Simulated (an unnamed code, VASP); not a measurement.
# B27SbP26 (Sb_P) in two plane-wave programs

Wanted: the spread between two codes on one cell, functional and k mesh. Of the first pair: The cell is taken from a series of runs on this material, whose earlier steps may have relaxed, scaled, displaced or heated it; both programs get it as it stands.

Main program and level: unnamed code; plane waves, with VASP 6.6.1 beside it; r2SCAN.

### Step 1. The starting structure

The cell holds 54 atoms: 27 B, 26 P and 1 Sb. Cell: a = 9.623 Å, b = 9.623 Å, c = 9.623 Å, α = 60.0°, β = 60.0°, γ = 60.0°. It derives from BP (BP (F-43m)). Nearest the centre at fractional (0.250, 0.583, 0.583): Sb54 at 0.02 Å, B17 at 2.15 Å, B15 at 2.15 Å, B18 at 2.15 Å, B9 at 2.16 Å, P29 at 3.22 Å, P37 at 3.22 Å, P31 at 3.23 Å.

As a file:

```xyz
54
Lattice="0.0000 6.8046 6.8046 6.8046 0.0000 6.8046 6.8046 6.8046 0.0000" Properties=species:S:1:pos:R:3 pbc="T T T"
B     0.0121    6.8009    6.8063
B     2.2762    9.0687    6.8043
B     4.5479   11.3425    6.8043
B     2.2768    6.7988    9.0732
B     4.5474    9.0700    9.0754
B     6.8190   11.3418    9.0732
B    11.3526   13.6032   11.3471
B     6.8191    9.0683   11.3470
B     9.1880   11.2295   11.2311
B     0.0080    2.2667    2.2688
B     2.2763    4.5379    2.2713
B     4.5446    6.8006    2.2679
B     2.2766    2.2665    4.5429
B     4.5452    4.5373    4.5424
B     6.7025    6.9103    4.4255
B     4.5454    2.2642    6.8036
B     6.7037    4.4252    6.9109
B     9.1860    6.9061    6.9092
B     0.0124    4.5348    4.5404
B     2.2783    6.8009    4.5401
B     4.5456    9.0712    4.5358
B     2.2786    4.5342    6.8066
B     4.5453    6.7987    6.8048
B     6.8196    9.0710    6.8046
B     4.5468    4.5325    9.0744
B     6.8192    6.7986    9.0760
B     9.0804    9.0686    9.0732
P     3.4167    3.4012    3.4085
P     5.6645    5.6758    3.3882
P     7.9503    7.9555    3.3902
P     5.6645    3.3799    5.6839
P    10.2417    7.9571    5.6850
P     7.9500    3.3828    7.9631
P    10.2408    5.6771    7.9645
P    12.4907    7.9363    7.9437
P     3.4145    5.6685    5.6766
P     5.6667    7.9553    5.6743
P     7.9534   10.2078    5.6769
P     5.6659    5.6632    7.9647
P     7.9614    7.9570    7.9653
P    10.2207   10.2057    7.9444
P     7.9530    5.6694   10.2154
P    10.2200    7.9363   10.2144
P    12.4919   10.2074   10.2156
P     3.4165    7.9368    7.9447
P     5.6849   10.2058    7.9449
P     7.9529   12.4730    7.9427
P     5.6849    7.9372   10.2130
P     7.9602   10.1845   10.1927
P    10.2411   12.4677   10.1940
P     7.9525    7.9351   12.4808
P    10.2393   10.1875   12.4785
P    12.4918   12.4739   12.4811
Sb    7.9543    5.6691    5.6780
```

### Step 2. VASP: single point, r2SCAN, pair 1

With cell and atoms fixed, the geometry can't cause a difference; cores, projectors, grids and the points listed under the comparison can.

Lines of VASP's logs that name or quote its potential files are left out.

Contents of INCAR:

```
SYSTEM = B27SbP26
PREC = Accurate
ENCUT = 460
EDIFF = 1E-06
NELM = 120
ISMEAR = 0
SIGMA = 0.01
LREAL = Auto
ALGO = Normal
METAGGA = R2SCAN
LASPH = .TRUE.
NBANDS = 152
LORBIT = 11
LWAVE = .FALSE.
LCHARG = .FALSE.
ISIF = 2
ISYM = 0
GGA_COMPAT = .FALSE.
EFERMI = MIDGAP
LMIXTAU = .TRUE.
KPAR = 4
```

Contents of POSCAR:

```
B27SbP26
1.0
    0.0000000000      6.8045562257      6.8045562257
    6.8045562257      0.0000000000      6.8045562257
    6.8045562257      6.8045562257      0.0000000000
B P Sb
27 26 1
Direct
    0.9989663592      0.0012852459      0.0004951306
    0.9990894555      0.0008670292      0.3336494432
    0.9992488124      0.0007161401      0.6676458227
    0.9989739597      0.3344218355      0.0001763067
    0.9991794453      0.3345393013      0.3337445943
    0.9990363182      0.3343571290      0.6677646784
    0.9991629140      0.6684157822      0.9999724951
    0.9990537984      0.6685097577      0.3336308611
    0.9752817081      0.6752512577      0.6750158403
    0.3326819535      0.0007426194      0.0004390387
    0.3330797211      0.0007054068      0.3338165056
    0.3324181551      0.0008719597      0.6669970703
    0.3330718881      0.3345562394      0.0000119388
    0.3331921561      0.3343558242      0.3336147209
    0.3404532570      0.3099160797      0.6750824330
    0.3323077865      0.6675510378      0.0004395110
    0.3403870482      0.6752408989      0.3099383084
    0.3401657800      0.6752182222      0.6747613337
    0.6659338615      0.0013247743      0.0004967972
    0.6659327700      0.0012873511      0.3335291893
    0.6658315949      0.0007545487      0.6672694574
    0.6658895611      0.3344037766      0.0004575815
    0.6655967402      0.3344338644      0.3335451254
    0.6654394006      0.3345658517      0.6676409719
    0.6657407250      0.6678427406      0.0003596552
    0.6653949054      0.6684184803      0.3337369202
    0.6658360894      0.6675642417      0.6668958529
    0.2493157537      0.2515931552      0.2505237889
    0.2497934346      0.2481316286      0.5843212845
    0.2494974101      0.2487343759      0.9196500687
    0.2497806004      0.5855251844      0.2469374183
    0.2498570728      0.5856148507      0.9195162118
    0.2495349898      0.9207202476      0.2476090877
    0.2498939522      0.9205648817      0.5844208911
    0.2490439048      0.9183601792      0.9172752607
    0.5827355837      0.2514930078      0.2503020537
    0.5851201017      0.2487804784      0.5839964657
    0.5828008427      0.2514841809      0.9173455167
    0.5850453771      0.5854485825      0.2472158445
    0.5849726026      0.5856175716      0.5843865717
    0.5826482475      0.5848570345      0.9171854788
    0.5828275817      0.9184283417      0.2503428392
    0.5827527846      0.9183657523      0.5835620776
    0.5827798636      0.9185044080      0.9173040301
    0.9159288836      0.2516301240      0.2504652009
    0.9159866747      0.2515959890      0.5838550428
    0.9157660378      0.2514917852      0.9172753943
    0.9159482181      0.5849566989      0.2505021760
    0.9124038596      0.5855220676      0.5843118886
    0.9126731631      0.5854472696      0.9195899945
    0.9158064061      0.9183695835      0.2503378896
    0.9131190204      0.9207267732      0.5840370853
    0.9158043310      0.9184250846      0.9173691919
    0.2492998628      0.5851399642      0.5838294949
```

Contents of KPOINTS:

```
Points of the shifted mesh
8
Reciprocal
 0.2500000000  0.2500000000  0.2500000000 1
 0.2500000000  0.2500000000  0.7500000000 1
 0.2500000000  0.7500000000  0.2500000000 1
 0.2500000000  0.7500000000  0.7500000000 1
 0.7500000000  0.2500000000  0.2500000000 1
 0.7500000000  0.2500000000  0.7500000000 1
 0.7500000000  0.7500000000  0.2500000000 1
 0.7500000000  0.7500000000  0.7500000000 1
```

The projector-augmented-wave data sets are B, P and Sb (PBE family, release 64).

Launch:

```
$ mpirun -np 8 vasp_std
```

Numbers of over 12 decimals in the logs are rounded to 6 here.

The program printed:

```text
[banner, memory and clock lines left out]
running    8 mpi-ranks, on    1 nodes
[...]
|                                                                             |
|           W    W    AA    RRRRR   N    N  II  N    N   GGGG   !!!           |
|           W    W   A  A   R    R  NN   N  II  NN   N  G    G  !!!           |
|           W    W  A    A  R    R  N N  N  II  N N  N  G       !!!           |
|           W WW W  AAAAAA  RRRRR   N  N N  II  N  N N  G  GGG   !            |
|           WW  WW  A    A  R   R   N   NN  II  N   NN  G    G                |
|           W    W  A    A  R    R  N    N  II  N    N   GGGG   !!!           |
|                                                                             |
|     For optimal performance we recommend to set                             |
|       NCORE = 2 up to number-of-cores-per-socket                            |
|     NCORE specifies how many cores store one orbital (NPAR=cpu/NCORE).      |
|     This setting can greatly improve the performance of VASP for DFT.       |
[...]
|               ----> ADVICE to this user running VASP <----                  |
|                                                                             |
|     You enforced a specific xc type in the INCAR file but a different       |
|     [... a line on the potential file left out ...]
|     I HOPE YOU KNOW WHAT YOU ARE DOING!                                     |
|                                                                             |

 LDA part: xc-table for (None), standard interpolation
 POSCAR, INCAR and KPOINTS ok, starting setup
[...]
entering main loop
       N       E                     dE             d eps       ncg     rms          rms(c)
DAV:   1     0.507926980762E+03    0.50793E+03   -0.90789E+04  2432   0.119E+03
DAV:   2    -0.467605751466E+03   -0.97553E+03   -0.91806E+03  2944   0.215E+02
DAV:   3    -0.530775669887E+03   -0.63170E+02   -0.62247E+02  3024   0.526E+01
DAV:   4    -0.532133289978E+03   -0.13576E+01   -0.13477E+01  3104   0.816E+00
[...]
DAV:  20    -0.481224049796E+03   -0.14303E-04   -0.58854E-06  2600   0.683E-03    0.308E-03
DAV:  21    -0.481224046430E+03    0.33653E-05   -0.11469E-06  1464   0.379E-03    0.200E-03
DAV:  22    -0.481224046591E+03   -0.16048E-06   -0.32280E-07  1440   0.191E-03
   1 F= -.48122405E+03 E0= -.48122405E+03  d E =0.000000E+00
```

Parts of OUTCAR (step 2):

```text
  Total       10.2711218     10.2937170     10.2647799      0.1891094      0.1067486     -0.6320502
  in kB       26.1155420     26.1729931     26.0994170      0.4808331      0.2714209     -1.6070624
  external PRESSURE =      26.1293173 kB  Pullay stress =       0.0000000 kB

 POSITION                                       TOTAL-FORCE (eV/Angst)
 -----------------------------------------------------------------------------------
      0.01211      6.80089      6.80627         0.062344      0.049159      0.095790
      2.27624      9.06870      6.80426         0.085198      0.059986      0.092532
      4.54791     11.34248      6.80432         0.057112      0.021515      0.102108
      2.27679      6.79877      9.07317         0.090120      0.035536      0.126958
      4.54738      9.06996      9.07536         0.075025      0.038456      0.078738
      6.81899     11.34184      9.07315         0.052985      0.004075      0.131878
     11.35264     13.60323     11.34713         0.057529      0.053836      0.066953
      6.81912      9.06833     11.34703         0.050816      0.070485      0.056302
      9.18797     11.22954     11.23114         0.098074      0.098563      0.237959
      0.00804      2.26674      2.26881         0.352611      0.020972      0.130064
      2.27627      4.53793      2.27126         0.097779      0.020033      0.062868
      4.54455      6.80058      2.26789         0.126283     -0.071350      0.134955
      2.27659      2.26649      4.54291         0.099579      0.009576      0.068950
      4.54524      4.53732      4.54237         0.125429      0.003925      0.058176
[...]
-----------------------------------------------------------------------------------
    total drift:                               -0.009189      0.000510      0.006243

  FREE ENERGIE OF THE ION-ELECTRON SYSTEM (eV)
  ---------------------------------------------------
  free  energy   TOTEN  =      -481.2240465907 eV

  energy  without entropy=     -481.2240465907  energy(sigma->0) =     -481.22404659

[... 2 further parts left out ...]
```

The run ends at a pressure of 2.61 GPa, with forces up to 0.40 eV/Å.

### Step 3. The unnamed code: single point, r2SCAN, pair 1

The unnamed code runs on its PAW soft_1 files.

The same cell, functional and mesh now go to the unnamed code.

Contents of input.yaml:

```yaml
crystal:
  checkpoint: "../qp1_M1.relax.run"
  host: checkpoint
basis:
  ecutwfc: 500
  xc_grid: 2
hamiltonian:
  xc: r2scan
  pseudopotentials: { kind: paw, paw: { folder: soft_1 } }
kpoints:
  mp_grid: { grid: [2, 2, 2], shift: [0.5, 0.5, 0.5] }
scf:
  occupations: { method: fixed }
  max_iter: 80
output:
  forces: true
  eigenvalues: true
  charged_corrections: { defect_position: [0.25, 0.583333, 0.583333] }
checkpoint:
  read: "../qp1_M1.relax.run"
  write: "../qp1_M1.point_neutral.run"
  compress: false
  write_wavefunctions: false
  write_every: 100000
```

Launch:

```
$ dft run input.yaml --threads 4 --pin off --max-ram 7536MiB --backend cpu --events-out ev --progress --plain --runs-dir out
```

The program printed:

```text
Warning: checkpoint.read: spin treatment differs: saved collinear, current unpolarized; the saved charge density seeds this run and the saved magnetisation is not carried: this deck is unpolarised; the saved density holds an absolute magnetisation of 1.1e0 μB; saved orbitals and DFT+U occupations are not carried; the saved kinetic-energy density and PAW projector densities are carried summed over spin
checkpoint.read: the saved state was converged at a total charge of 1 e, and this run's is 0 e: a saved density that it takes is scaled to its electron count
crystal.checkpoint: the structure is that of <dir>, a `relax` run, at its step 6: its result, under r2scan at a charge of 1 e; 54 atoms read, 0 with a starting moment; this deck's charge is 0 e; crystal.structure_sha256 for this input is
Engine: dft, aarch64-unknown-linux-gnu
Pseudopotentials: kind: paw
Pseudopotential: B, paw, valence charge 3, recommended cutoff 500 eV (meta_gga), soft_1/B.paw
Pseudopotential: P, paw, valence charge 5, recommended cutoff 500 eV (meta_gga), soft_1/P.paw
Pseudopotential: Sb, paw, valence charge 15, recommended cutoff 500 eV (meta_gga), soft_1/Sb.paw
Functional definition: r2SCAN
  parameter k0 = 0.174
  parameter k1 = 0.065
  parameter a1 = 4.9479
  exchange = r2scan_x(k0 = k0, k1 = k1, a1 = a1)
  correlation = r2scan_c
Crystal: 54 atoms, lattice volume = 630.129 Å³
Basis set: ecut = 500 eV, 16049 PW (Γ), exchange–correlation on 144×144×144 points (8 copies of the dense FFT grid, shifted against one another)
Bands: 167, of which v1, the nominal top of the filled ones, is band 113 counted from 1 (112 counted from 0)
Symmetry: 1 space group operations
Space group: P1 (ITA 1), of the structure as read, at distance tolerance 8.6e-5 Å
k-points: 4 of 8 (time reversal used)
Non-local potential: B, projectors of the file, l = 0: 2, l = 1: 2, l = 2: 1
Non-local potential: P, projectors of the file, l = 0: 2, l = 1: 2, l = 2: 1
Non-local potential: Sb, projectors of the file, l = 0: 2, l = 1: 2, l = 2: 2, l = 3: 1
PAW form: soft (Blöchl's): semilocal exchange-correlation on the pseudo side does not see the compensation charge
PAW frozen core: B, regenerated for the run's functional (the file was generated under x = pbe(κ = 0.804, μ = 0.219515), c = pbe(β = 0.066725))
PAW frozen core: P, regenerated for the run's functional (the file was generated under x = pbe(κ = 0.804, μ = 0.219515), c = pbe(β = 0.066725))
PAW frozen core: Sb, regenerated for the run's functional (the file was generated under x = pbe(κ = 0.804, μ = 0.219515), c = pbe(β = 0.066725))
PAW one-centre angular grid: B, 302 points (default); XC on 223 of its mesh's 2233 points in the sphere
PAW one-centre angular grid: P, 302 points (default); XC on 160 Gauss nodes
PAW one-centre angular grid: Sb, 590 points (default); XC on 160 Gauss nodes
Initial density: read from a saved state, or passed on in memory by an earlier SCF of this step, an earlier step, the calling program or the single point that the run made first
Initial wavefunctions: pseudopotential atomic-orbital guess
Functional: x = r2scan, c = r2scan; τ floored in thin density (d = 2e-4 eV/Å³)
iter 1 solved again at ethr=3.32e-5 eV; its pass at ethr=3.10e-3 eV (dr2=7.50e-2 eV) is discarded
SCF iter   1: F=—  HF=-30487.796369 eV  |F-HF|=—  |Δ(HF+E_count)|=         —  Δρ=2.77e-3  dr2=7.89e-2  dr2_τ=1.85e-3  ethr=3.32e-5  ⟨swp⟩=2.2  Hψ=3661  notcnv=0  defer=208
preconditioner: auto → Resta (q_TF=auto, 2.300 Å⁻¹)  ε∞=4.6  [insulator: Δε(μ)=1.749 eV  Ē_g=11.497 eV  n_scr=136 (ndim 8)  ℏωp=21.7 eV  f_vac=0.000  ε∞_Penn≈4.6]
SCF iter   2: F=—  HF=-30487.776070 eV  |F-HF|=—  |Δ(HF+E_count)|=   2.03e-2  Δρ=1.20e-3  dr2=1.21e-2  dr2_τ=1.04e-4  ethr=3.32e-5  ⟨swp⟩=2.5  Hψ=948  notcnv=0  defer=207
SCF iter   3: F=—  HF=-30487.773019 eV  |F-HF|=—  |Δ(HF+E_count)|=   3.05e-3  Δρ=2.86e-4  dr2=4.29e-4  dr2_τ=8.11e-6  ethr=5.35e-6  ⟨swp⟩=3.0  Hψ=960  notcnv=0  defer=64
automatic band count: iteration 3 solves 131 bands in place of 167: the levels show a gap, and the empty bands left out lie too high to hold charge; the band table lists the bands solved (type scf.n_extra_bands for more)
SCF iter   4: F=—  HF=-30487.773122 eV  |F-HF|=—  |Δ(HF+E_count)|=   1.03e-4  Δρ=5.55e-5  dr2=1.30e-5  dr2_τ=4.77e-7  ethr=1.90e-7  ⟨swp⟩=2.8  Hψ=955  notcnv=0  defer=64
SCF iter   5: F=—  HF=-30487.772937 eV  |F-HF|=—  |Δ(HF+E_count)|=   1.85e-4  Δρ=1.08e-5  dr2=1.07e-6  dr2_τ=5.38e-8  ethr=5.77e-9  ⟨swp⟩=2.0  Hψ=937  notcnv=0  defer=62
SCF iter   6: F=-30487.772938 eV  HF=-30487.772938 eV  |F-HF|=3.29e-9  |Δ(HF+E_count)|=   1.42e-7  Δρ=2.64e-6  dr2=6.21e-8  dr2_τ=3.40e-9  ethr=4.42e-11  ⟨swp⟩=18.0  Hψ=3220  notcnv=0
SCF 1 converged in 6 iterations: F = -30487.772938 eV  dr2 = 6.21e-8
  greatest PAW one-centre occupation: 0.995 electrons in one spin orbital (limit 2), on the Sb atom at site 9 (counted from 0), in its partial waves of l = 2
SCF converged after 6 iterations
Free energy (F): -30487.772938 eV
Harris-Foulkes:  -30487.772938 eV  (|F-HF|=3.29e-9)
Internal energy: -30487.772938 eV  (E = F + TS)
E sigma→0 (E₀):  -30487.772938 eV
Fermi energy:    9.492849 eV
--- Per-component energies (eV) ---
  E_band       = 382.545600
  E_kinetic    = 3373.009301
  E_local      = -3535.876374  (includes V_loc(G=0)·N_el)
  E_nonlocal   = 1412.230830
  E_hartree    = 1311.615271
  E_xc         = -2768.939253
  E_vxc        = -2980.451715  (∫ρ·V_xc dr)
  E_paw        = -21437.747214  (= ΣΔE_a)
  E_vpaw       = -645.820247  (= ΣTr[D̂ρ^β])
  E_aug_tail   = 0.000049  (compensation charges beyond the density's cutoff)
  E_vtau       = 136.223594  (kinetic-family band-sum trace: ∫τ·v_τ [+ j·A + Jᵃ·Aᵃ] dr)
  E_ewald      = -8839.711767
  E_core_change = -2.353781  (= ΣΔE_core)
  E_smearing   = -0.000000  (= −TS)
  E_closure    = -0.000000  (closes the sum)
  Σ components = -30487.772938   (vs F -30487.772938, Δ=0.00e0)
--- Forces (eV/Å), atoms counted from 1 ---
  atom   1  B      0.06239747     0.04923275     0.09531611
  atom   2  P     -0.09851592    -0.01781135    -0.06359457
  atom   3  B      0.08478884     0.05837136     0.09136837
  atom   4  P     -0.13065723     0.07282619    -0.13825219
  atom   5  B      0.05822283     0.02253415     0.10147146
  atom   6  P     -0.34068201     0.04254128    -0.17383195
  atom   7  B      0.08951268     0.03367867     0.12575905
  atom   8  P     -0.11761559    -0.04762140    -0.01599242
  atom   9  B      0.07498422     0.03757541     0.07839171
  atom  10  Sb    -0.23006947    -0.06823830    -0.24707857
  atom  11  B      0.05393430     0.00546532     0.13081291
  atom  12  P     -0.11281664    -0.05094417    -0.00877635
  atom  13  B      0.05837806     0.05245159     0.06881031
  atom  14  P     -0.34747853    -0.07717663    -0.05019746
  atom  15  B      0.05157954     0.06924243     0.05718222
  atom  16  P     -0.10287932     0.08105103    -0.10925539
  atom  17  B      0.03795743     0.15828494     0.29812926
  atom  18  P     -0.11441119    -0.03063430    -0.09531488
  atom  19  B      0.34874006     0.02003877     0.12972536
  atom  20  P     -0.09150045    -0.01864426    -0.06781281
  atom  21  B      0.09694057     0.02132202     0.06375729
  atom  22  P     -0.16605521     0.04440206    -0.35709381
  atom  23  B      0.12704180    -0.06681828     0.13508867
  atom  24  P     -0.07627950    -0.03597122    -0.07916518
[...]
atom  47  B      0.06552901     0.01032112     0.10397457
  atom  48  P     -0.05890957    -0.20829837    -0.14292709
  atom  49  B      0.10612438     0.21890849     0.11716755
  atom  50  P     -0.05862404    -0.04795036    -0.06278435
  atom  51  B      0.06418223     0.05194119     0.06286539
  atom  52  P     -0.03858350    -0.08115084    -0.36207793
  atom  53  B      0.02172294     0.05177878     0.12814453
  atom  54  P     -0.07096288    -0.03853553    -0.07442289
  max |Σ_I F_I| component: 7.24e-3 eV/Å
--- Band table (eV) ---
  k-point 0: bands = [... 109 lower, 8.5713, 8.6177, 9.4482, 9.4928, 11.3320, 11.3406, 11.3438, 11.6716, ... 14 higher]
  k-point 1: bands = [... 109 lower, 8.2997, 8.4669, 8.8560, 9.1546, 11.2443, 12.0936, 12.2060, 12.2391, ... 14 higher]
  k-point 2: bands = [... 109 lower, 8.3253, 8.4458, 8.8494, 9.1235, 11.2376, 12.0997, 12.2022, 12.2344, ... 14 higher]
  k-point 3: bands = [... 109 lower, 8.3021, 8.4648, 8.8554, 9.1517, 11.2437, 12.0943, 12.2055, 12.2388, ... 14 higher]
```

The job ended after 41 s (4 threads of Arm Neoverse V1, shared host; peak memory 2.7 GiB).

In the SCF lines HF is the Harris–Foulkes energy and dr2 the Hartree energy of the density residual, in eV; the loop may stop once dr2 is under the threshold and the program's other checks hold. Hψ counts applications of the Hamiltonian.

[end of part 1 of 2]

[Lines on the potential files, build, host, timing and source positions are cut from VASP's logs without a mark.]

[Logs are printed without paths, hosts, clocks, repeated set-up lines and the standing remarks that a program may print on its own settings, such as how far it seeks lower states.]

[Hosts, paths, dates, database ids (printed as entryN), source tags and the programs' standing remarks are cut or masked in the printed files.]

[VASP runs that did not converge can be left out without a line of their own.]
